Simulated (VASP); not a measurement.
# How much does the functional matter? Relaxed cell and band gap, compounds in the zincblende structure

VASP 6.6.1; each system has one starting cell and one k mesh. ENCUT: 600 eV.

Volume (Å³/atom):

| System | k mesh | AM05 | OPTX + LYP (libxc) | PW91 | Wu-Cohen (libxc) |
|---|---|---|---|---|---|
| BP | 8 × 8 × 8 | 11.54 | 11.68 | 11.76 | 11.55 |
| GaAs | 6 × 6 × 6 | 22.78 | 24.06 | 23.72 | 22.70 |
| ZnSe | 6 × 6 × 6 | 22.63 | 24.53 | 23.59 | 22.44 |
| GaSb | 6 × 6 × 6 | 28.85 | 30.77 | 30.04 | 28.65 |

Gap, path and mesh (eV):

| System | k mesh | AM05 | OPTX + LYP (libxc) | PW91 | Wu-Cohen (libxc) |
|---|---|---|---|---|---|
| BP | 8 × 8 × 8 | 1.12 | 1.31 | 1.28 | 1.15 |
| GaAs | 6 × 6 × 6 | 0.45 | 0.31 | 0.14 | 0.37 |
| ZnSe | 6 × 6 × 6 | 1.30 | 1.46 | 1.14 | 1.18 |
| GaSb | 6 × 6 × 6 | 0.00 | 0.00 | 0.00 | 0.00 |

Limits: A zero or tiny gap at this level doesn't show that the crystal is a metal.

## Input for BP under PW91

INCAR.step1:
```
PREC = Accurate ; ENCUT = 600
EDIFF = 1E-7 ; ISMEAR = 0
SIGMA = 0.02 ; LREAL = False
LASPH = True ; GGA_COMPAT = False
ALGO = Normal ; NELM = 150
ISIF = 3 ; LWAVE = False
LCHARG = False ; GGA = 91
IBRION = 2 ; EDIFFG = -0.005
NSW = 60
```

INCAR.step2, as INCAR.step1 but for:
```
- NSW = 60
+ NSW = 40
```

INCAR.step3, as INCAR.step2 but for:
```
- ISIF = 3
- IBRION = 2
- EDIFFG = -0.005
- NSW = 40
+ ISIF = 2
+ NBANDS = 11
```

KPOINTS:
```
k-points
0
Gamma
  8 8 8
```

KPOINTS_OPT:
```
path GXWKGLUWLK,UX
8
line-mode
reciprocal
 0.0000000000  0.0000000000  0.0000000000  G
 0.5000000000  0.0000000000  0.5000000000  X

 0.5000000000  0.0000000000  0.5000000000  X
 0.5000000000  0.2500000000  0.7500000000  W

 0.5000000000  0.2500000000  0.7500000000  W
 0.3750000000  0.3750000000  0.7500000000  K

 0.3750000000  0.3750000000  0.7500000000  K
[... 10 lines left out ...]

 0.5000000000  0.2500000000  0.7500000000  W
 0.5000000000  0.5000000000  0.5000000000  L

 0.5000000000  0.5000000000  0.5000000000  L
 0.3750000000  0.3750000000  0.7500000000  K

 0.6250000000  0.2500000000  0.6250000000  U
 0.5000000000  0.0000000000  0.5000000000  X
```

POSCAR.step1:
```
BP
1.0
    0.0000000000      2.2690000000      2.2690000000
    2.2690000000      0.0000000000      2.2690000000
    2.2690000000      2.2690000000      0.0000000000
P B
1 1
Direct
    0.7500000000      0.7500000000      0.7500000000
    0.0000000000      0.0000000000      0.0000000000
```

Commands (each step's output is kept before the next begins):
```
cat potpaw_PBE.64/P/POTCAR potpaw_PBE.64/B/POTCAR > POTCAR
cp INCAR.step1 INCAR
cp POSCAR.step1 POSCAR
mpirun -np 1 vasp_std > vasp.out
cp CONTCAR POSCAR
rm WAVECAR CHG
cp INCAR.step2 INCAR
mpirun -np 1 vasp_std > vasp.out
cp CONTCAR POSCAR
rm WAVECAR CHG
cp INCAR.step3 INCAR
mpirun -np 1 vasp_std > vasp.out
```

Timing: 16 timed runs behind this (inputs of 2 atoms) took 20 s to 3.4 min of wall time each (median 46 s), on one MPI rank of various AMD EPYC and Intel Xeon processors. The hosts were shared with other jobs.
